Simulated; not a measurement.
**HfCo2: levels along high-symmetry lines**

```
Hf Co
1.0
     0.00000    3.44900    3.44900
     3.44900    0.00000    3.44900
     3.44900    3.44900    0.00000
Hf Co
2 4
Direct
  0.50000 0.50000 0.50000
  0.75000 0.75000 0.75000
  0.12500 0.12500 0.12500
  0.62500 0.12500 0.12500
  0.12500 0.12500 0.62500
  0.12500 0.62500 0.12500
```

Atom numbers follow the list: Hf1, Hf2, Co3, Co4, Co5, Co6.

The conventional cell has a = 6.898 Å, b = 6.898 Å, c = 6.898 Å, α = 90.00°, β = 90.00°, γ = 90.00°. Hf (atom 1) has 12 Co at 2.86 Å and 4 Hf at 2.99 Å as nearest neighbours. Co (atom 3) has 6 Co at 2.44 Å as nearest neighbours.

The cell is COD entry 1524140, as deposited and not checked against the literature; nothing was relaxed.

The magnetic state is the one reached from the start moments; no search over orders was made, so it needn't be the ground state.

No spin–orbit coupling, which matters for the heavy atoms here.

Theory: DFT, PBE, all-electron LAPW, scalar-relativistic.

Settings: a Γ-centred 7×7×7 k mesh, Fermi–Dirac smearing of 0.05 eV, basis error target 1 meV/atom, spin-polarised from start moments Co3 2, Co4 2, Co5 2, Co6 2 μB, ending with a cell moment of 2.58 μB.

Points in fractions of the reciprocal vectors of this cell: Γ (0, 0, 0), X (0.5, 0, 0.5), U (0.625, 0.25, 0.625), K (0.375, 0.375, 0.75), L (0.5, 0.5, 0.5), W (0.5, 0.25, 0.75). The path joins them by straight lines in the order Γ–X–U–K–Γ–L–W–X; legs that retrace an earlier one aren't tabulated. Energies are in eV from the Fermi level.

(1) Is there a gap?

(2) List the levels between -8 and 6 eV at the symmetry points.

Answers

(1) none: bands cross the Fermi level, a metal.

(2) 
Γ spin-up: -4.60, -4.01 (×3), -3.07 (×3), -2.85 (×2), -1.56 (×2), -1.16 (×3), -1.10 (×2), -1.06 (×3), -0.59 (×3), 0.21 (×3), 0.89, 1.42 (×3), 5.26 (×2)
Γ spin-down: -4.08, -3.62 (×3), -2.49 (×3), -2.29 (×2), -1.67 (×2), -0.68 (×3), -0.46 (×3), -0.20 (×5), 0.92, 1.01 (×3), 1.68 (×3), 5.23 (×2)
X spin-up: -5.22 (×2), -4.05 (×2), -3.10 (×2), -3.03 (×2), -2.65 (×2), -2.43 (×2), -2.35 (×2), -2.10 (×2), -1.92 (×2), -1.00 (×2), -0.94 (×2), -0.41 (×2), 1.27 (×2), 1.76 (×2), 2.33 (×2), 4.46 (×2), 4.49 (×2)
X spin-down: -5.17 (×2), -3.95 (×2), -2.53 (×2), -2.37 (×2), -2.31 (×2), -1.95 (×2), -1.82 (×2), -1.73 (×2), -1.36 (×2), -0.16 (×2), -0.08 (×2), 0.12 (×2), 1.53 (×2), 2.24 (×2), 2.48 (×2), 4.46 (×2), 4.55 (×2)
U spin-up: -5.22, -4.90, -4.61, -4.11, -3.31, -3.22, -2.94, -2.87, -2.83, -2.77, -2.52, -2.40 (×2), -2.38, -1.96, -1.76, -1.74, -1.56, -1.24, -1.24, -0.90, -0.66, -0.33, -0.05, 0.93, 1.24, 1.56, 1.80, 2.00, 3.20, 3.58, 3.87, 4.67, 4.89
U spin-down: -5.15, -4.87, -4.60, -3.88, -3.07, -2.71, -2.37, -2.29, -2.26, -2.22, -1.94, -1.90, -1.83, -1.77, -1.54, -1.34, -1.23, -1.00, -0.50, -0.48, 0.03, 0.21, 0.40, 0.45, 1.23, 1.40, 1.98, 1.99, 2.25, 3.32, 3.74, 3.92, 4.67, 4.92
K spin-up: -5.22, -4.90, -4.61, -4.11, -3.31, -3.22, -2.94, -2.87, -2.83, -2.77, -2.52, -2.40 (×2), -2.38, -1.96, -1.76, -1.74, -1.56, -1.24, -1.24, -0.90, -0.66, -0.33, -0.05, 0.93, 1.24, 1.56, 1.80, 2.00, 3.20, 3.58, 3.87, 4.67, 4.89
K spin-down: -5.15, -4.87, -4.60, -3.88, -3.07, -2.71, -2.37, -2.29, -2.26, -2.22, -1.94, -1.90, -1.83, -1.77, -1.54, -1.34, -1.23, -1.00, -0.50, -0.48, 0.03, 0.21, 0.40, 0.45, 1.23, 1.40, 1.98, 1.99, 2.25, 3.32, 3.74, 3.92, 4.67, 4.92
L spin-up: -5.85, -5.73, -4.21, -3.86 (×2), -3.33, -2.79 (×2), -2.51, -2.48 (×2), -2.41 (×2), -2.35, -2.06 (×2), -1.11, -1.07 (×2), -0.88 (×2), 0.21, 0.36 (×2), 0.67, 1.02 (×2), 1.16 (×2), 1.70, 4.69 (×2), 5.41
L spin-down: -5.81, -5.78, -3.82, -3.63 (×2), -2.73, -2.21 (×2), -2.00 (×2), -2.00, -1.95 (×2), -1.81, -1.42 (×2), -0.30 (×2), -0.26, 0.04 (×2), 0.49 (×2), 0.84, 1.00 (×2), 1.01, 1.69 (×2), 1.93, 4.78 (×2), 5.38
W spin-up: -4.96 (×2), -4.41 (×2), -3.17 (×2), -3.06 (×2), -2.80 (×2), -2.62 (×2), -2.08 (×2), -2.04 (×2), -1.63 (×2), -1.33 (×2), -0.71 (×2), -0.22 (×2), 1.24 (×2), 1.33 (×2), 2.90 (×2), 4.11 (×2), 4.13 (×2)
W spin-down: -4.91 (×2), -4.33 (×2), -2.86 (×2), -2.49 (×2), -2.18 (×2), -2.04 (×2), -1.54 (×2), -1.47 (×2), -1.16 (×2), -0.59 (×2), 0.16 (×2), 0.49 (×2), 1.40 (×2), 1.66 (×2), 3.10 (×2), 4.15 (×2), 4.18 (×2)

Cost: the run behind this (6 atoms in its input) took 1.8 min (wall time) on 2 threads (processor not recorded). The program was a development build.
